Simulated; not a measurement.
## TaCuN2: the effect of functional

TaCuN2:

```
Ta Cu N
1.0
     1.59875    0.92304    5.92667
    -1.59875    0.92304    5.92667
     0.00000   -1.84608    5.92667
Ta Cu N
1 1 2
Direct
  0.50000 0.50000 0.50000
  0.00000 0.00000 0.00000
  0.88100 0.88100 0.88100
  0.11900 0.11900 0.11900
```

The cell isn't the ideal one: volume scaled by 1.06.

Alike in all runs:

```yaml
Program: an electronic-structure code
Task: single point
Potentials_or_basis: built-in PAW
k_mesh: 10 × 10 × 10
Occupations: fermi-dirac, width 0.05 eV
Spin: no spin polarisation
```

One run gave: gap on the mesh 1.33 eV; pressure 6.0 GPa; largest force 5.47 eV/Å. Which functional did it use?
A. PBEsol
B. LDA
C. r2SCAN

C.

```csv
functional,cutoff,gap on the mesh (eV),pressure (GPa),largest force (eV/Å)
LDA,420 eV (not typed: the program's choice for these potentials),0.93,-1.3,5.11
PBEsol,420 eV (not typed: the program's choice for these potentials),0.95,3.4,5.21
r2SCAN,500 eV (not typed: the program's choice for these potentials),1.33,6.0,5.47
```

Caveats: spin-orbit coupling is left out, which moves the levels of the heavy elements; the PAW data sets come from PBE, with cores solved anew for the run's functional, which leaves a small shift of forces and pressure; forces of over 1 eV/Å show positions far from the minimum, so gaps and moduli don't describe the material at rest.

A k mesh can miss the band edges.

Runs at the PBE level aren't shown here.

Wall time of the runs with 4 atoms in the input: LDA single point, 6.2 s on 2 threads of Arm Neoverse N1; PBEsol single point, 8.7 s on 2 threads of Arm Neoverse N1; r2SCAN single point, 12 s on 2 threads of Intel Xeon at 2.7 GHz. The times give a sense of scale, and aren't a controlled comparison. The hosts were shared, and the program was a development build.
